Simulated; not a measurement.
GdNi:

```
Gd Ni
1.0
     1.88900   -5.18250    0.00000
     1.88900    5.18250    0.00000
     0.00000    0.00000    4.22100
Gd Ni
2 2
Direct
  0.14000 0.86000 0.75000
  0.86000 0.14000 0.25000
  0.42800 0.57200 0.75000
  0.57200 0.42800 0.25000
```

Below is the output of the program for this cell. Logs are shortened: lines on timing, memory, paths and dates and some standing lists are left out, and cuts for length are marked.

```text
Warning: RAYON_NUM_THREADS=2 ignored (pool sized by the plan → 2); use --threads N
Engine: dft, aarch64-unknown-linux-gnu
Pseudopotentials: kind: paw
Pseudopotential: Gd, paw, valence charge 18, recommended cutoff 420 eV (normal), Gd.paw
Pseudopotential: Ni, paw, valence charge 18, recommended cutoff 420 eV (normal), Ni.paw
Functional definition: PBE
  parameter kappa = 0.804
  parameter beta = 0.06672455060314922
  exchange = pbe_x(kappa = kappa, mu = beta*pi^2/3)
  correlation = pbe_c(beta = beta)
Crystal: 4 atoms, lattice volume = 82.645 Å³
Basis set: ecut = 420 eV, 1637 PW (Γ), exchange–correlation on 80×80×60 points (8 copies of the dense FFT grid, shifted against one another)
Bands: 53, of which v1, the nominal top of the filled ones, is band 36 counted from 1 (35 counted from 0)
Symmetry: 8 space group operations
Space group: Cmcm (ITA 63), of the structure as read, at distance tolerance 4.4e-5 Å
Magnetic group: BNS 63.457 (UNI 555), of the structure as read, at distance tolerance 4.4e-5 Å
k-points: 84 of 384
Non-local potential: Gd, projectors of the file, l = 0: 3, l = 1: 2, l = 2: 2, l = 3: 3
Non-local potential: Ni, projectors of the file, l = 0: 3, l = 1: 2, l = 2: 3, l = 3: 1
PAW form: soft (Blöchl's): semilocal exchange-correlation on the pseudo side does not see the compensation charge
PAW one-centre angular grid: Gd, 590 points (default); XC on 64 Gauss nodes
[... 36 lines left out ...]
  E_band       = -657.695531
  E_kinetic    = 1376.109048
  E_local      = -12520.869057  (includes V_loc(G=0)·N_el)
  E_nonlocal   = 1854.307576
  E_hartree    = 5314.062048
  E_xc         = -636.231424
  E_vxc        = -724.571885  (∫ρ·V_xc dr)
  E_paw        = -16164.653248  (= ΣΔE_a)
  E_vpaw       = -1270.807260  (= ΣTr[D̂ρ^β])
  E_aug_tail   = 0.001012  (compensation charges beyond the density's cutoff)
  E_ewald      = -9568.254655
  E_smearing   = -0.000701  (= −TS)
  E_closure    = -0.000000  (closes the sum)
  Σ components = -30345.529403   (vs F -30345.529403, Δ=0.00e0)
--- Forces (eV/Å), atoms counted from 1 ---
  atom   1  Gd     0.00000000     0.12320335     0.00000000
  atom   2  Gd     0.00000000    -0.12320335     0.00000000
  atom   3  Ni     0.00000000    -0.02392898     0.00000000
  atom   4  Ni     0.00000000     0.02392898     0.00000000
  max |Σ_I F_I| component: 2.43e-17 eV/Å
--- Stress (GPa, compression-positive) ---
        0.095146       0.000000       0.000000
        0.000000      -0.206976       0.000000
        0.000000       0.000000      -0.376924
  P = ⅓ Tr σ = -0.1629 GPa (-1.629 kbar)
--- Band table (eV; the first three rows and the last of 168) ---
  k-point 0 ↑: bands = ["-88.2836", "-88.2768", "-48.7138", "-48.7015", "-48.6805", "-48.6790", "-48.6719", "-48.6650", "-30.2470", "-30.1861", "-7.9435", "-7.7801", "-7.5870", "-7.4911", "-7.4834", "-7.4621", "8.2548", "10.1907", "10.1959", "10.2070", "10.2159", "10.2227", "10.2362", "10.2470", "10.2519", "10.2690", "10.2746", "10.2852", "10.2927", "10.2931", "10.3038", "11.3273", "11.7486", "12.0543", "12.1202", "12.4322", "12.8812", "13.1778", "13.2842", "13.2950", "13.3817", "13.5483", "15.4294", "15.5138", "15.5840", "16.4291", "16.6591", "16.9361", "17.7491", "18.1710", "19.0275", "19.4086", "19.8140"]
  k-point 1 ↑: bands = ["-88.2831", "-88.2773", "-48.7136", "-48.7029", "-48.6788", "-48.6786", "-48.6724", "-48.6655", "-30.2422", "-30.1894", "-7.9109", "-7.7853", "-7.5798", "-7.5284", "-7.4968", "-7.4924", "8.5797", "10.1900", "10.1949", "10.2033", "10.2164", "10.2297", "10.2354", "10.2460", "10.2551", "10.2668", "10.2855", "10.2895", "10.2921", "10.2953", "10.3000", "11.4043", "11.6674", "12.1750", "12.4739", "12.4866", "12.7773", "12.9895", "13.2552", "13.3764", "13.4494", "13.5394", "14.9929", "15.5159", "15.5837", "15.9906", "16.2755", "16.7520", "17.5611", "18.8920", "19.0141", "19.2901", "20.1192"]
  k-point 2 ↑: bands = ["-88.2819", "-88.2785", "-48.7126", "-48.7063", "-48.6773", "-48.6748", "-48.6737", "-48.6672", "-30.2297", "-30.1992", "-7.8238", "-7.7824", "-7.6296", "-7.5757", "-7.5608", "-7.5128", "9.4575", "10.1808", "10.1955", "10.2190", "10.2204", "10.2262", "10.2409", "10.2620", "10.2630", "10.2665", "10.2686", "10.2821", "10.2864", "10.3154", "10.3191", "11.4119", "11.6822", "12.3228", "12.5463", "12.6389", "12.7178", "12.8315", "13.1938", "13.4910", "13.5442", "13.9165", "14.0036", "15.3612", "15.4715", "15.6442", "15.8001", "16.1848", "17.7655", "18.8259", "19.3940", "19.6495", "20.7763"]
  k-point 83 ↓: bands = ["-88.3291", "-88.3291", "-48.7627", "-48.7627", "-48.7224", "-48.7224", "-48.7150", "-48.7150", "-27.1149", "-27.1149", "-5.7886", "-5.7886", "-5.2421", "-5.2421", "-5.1461", "-5.1461", "11.6191", "11.6191", "12.2939", "12.2939", "12.5230", "12.5230", "12.5748", "12.5748", "13.0524", "13.0524", "13.2669", "13.2669", "14.2910", "14.2910", "15.3813", "15.3813", "15.3895", "15.3895", "15.4638", "15.4638", "15.4652", "15.4652", "15.5387", "15.5387", "15.6133", "15.6133", "15.6163", "15.6163", "17.1661", "17.1661", "17.4577", "17.4577", "19.0573", "19.0573", "19.2137", "19.2137", "20.7783"]
```

Problem. Write the input and the command behind it.

Solution. Single point with PBE, collinear spin, ferromagnetic start. The files as run (others can give the same):

input.yaml
```yaml
crystal:
  lattice:
    - [1.889, -5.1825, 0.0]
    - [1.889, 5.1825, 0.0]
    - [0.0, 0.0, 4.221]
  atoms:
    - { symbol: Gd, position: [0.14, 0.86, 0.75], spin: 7.0 }
    - { symbol: Gd, position: [0.86, 0.14, 0.25], spin: 7.0 }
    - { symbol: Ni, position: [0.428, 0.572, 0.75], spin: 1.0 }
    - { symbol: Ni, position: [0.572, 0.428, 0.25], spin: 1.0 }
hamiltonian:
  xc: pbe
  pseudopotentials: { kind: paw }
magnetization:
  spin_polarized: true
kpoints:
  mp_grid: { grid: [8, 8, 6] }
scf:
  occupations: { method: gaussian, width: 0.017 }
output:
  forces: true
  stress: true
  eigenvalues: true
  write_density: true
  write_potential: true
  elf: true
  volumetric_format: npy
```

Potentials or basis: built-in PAW.
Run with:
```sh
$ dft run input.yaml --threads 2 --pin off --max-ram 5632MiB --backend cpu --events-out ev --progress --plain --runs-dir out
```

Caveat: spin-orbit coupling is left out, which moves the levels of the heavy elements; without U or exact exchange the f levels are misplaced, which can close gaps and shift moments and volumes.

The PBE single point behind this (4 atoms in its input) took 48 s of wall time on 2 threads of Arm Neoverse V1, with a peak memory of 0.81 GiB. The host was shared, and the program was a development build.
